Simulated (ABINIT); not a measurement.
Input of an ABINIT 10.8.3 (patched build) run:

run.abi

```
# Datasets: one volume each
ndtset 7
getwfk -1
scalecart1 3*0.9795861087
scalecart2 3*0.9864848297
scalecart3 3*0.9932883884
scalecart4 3*1.0000000000
scalecart5 3*1.0066227096
scalecart6 3*1.0131594038
scalecart7 3*1.0196128224

# Pseudopotentials
pp_dirpath "./"
pseudos "Ga.GGA_PBE-JTH.xml, P.GGA_PBE-JTH.xml"

# Structure
acell 3*1.0 Angstrom
rprim
     3.8417188846     0.0000000000     0.0000000000
    -1.9208594423     3.3270261483     0.0000000000
     0.0000000000     0.0000000000     6.3329327300
ntypat 2
znucl 31 15
natom 4
typat 1 1 2 2
xred
     0.3333333333     0.6666666667     0.0000544900
     0.6666666667     0.3333333333     0.5000544900
     0.3333333333     0.6666666667     0.3739455100
     0.6666666667     0.3333333333     0.8739455100

# Plane-wave basis
ecut 20.0
pawecutdg 40.0

# k points
kptopt 1
ngkpt 8 8 4
nshiftk 1
shiftk 0.0 0.0 0.0

# Exchange and correlation
ixc 11

# Bands and occupations
nband 22
occopt 3
tsmear 0.00183747

# SCF cycle
nstep 100
tolvrs 1.0e-9

# Output
iomode 3
prtwf 1
prtden 0
prteig 0
prtebands 0
enunit 2
```

Potentials or basis: JTH PAW PBE v2.0.

Run with:

```sh
$ abinit run.abi > log 2>&1
```

Task: Estimate the pressure derivative of the bulk modulus.

Result: 4.5.

Task: Predict the equilibrium volume.

Result: 20.88 Å³/atom.

Task: Predict the bulk modulus at fixed shape and positions.

Result: 77 GPa.

Energy against volume, from the lowest point:
| volume (Å³/atom) | energy (meV/atom) |
| --- | --- |
| 19.022 | 46.66 |
| 19.427 | 27.36 |
| 19.831 | 13.58 |
| 20.236 | 4.75 |
| 20.641 | 0.38 |
| 21.046 | 0.00 |
| 21.450 | 3.21 |

Caveat: pressures at fixed basis lie under the slope of the energies; the cell was scaled at fixed shape and fractional positions, which overstates the stiffness of a crystal with free parameters, most of all of layers and chains.

The PBE equation of state behind this (4 atoms in its input) needed 5.2 min of wall time on one thread of Arm Neoverse V1. The host was shared, so the time is rough.
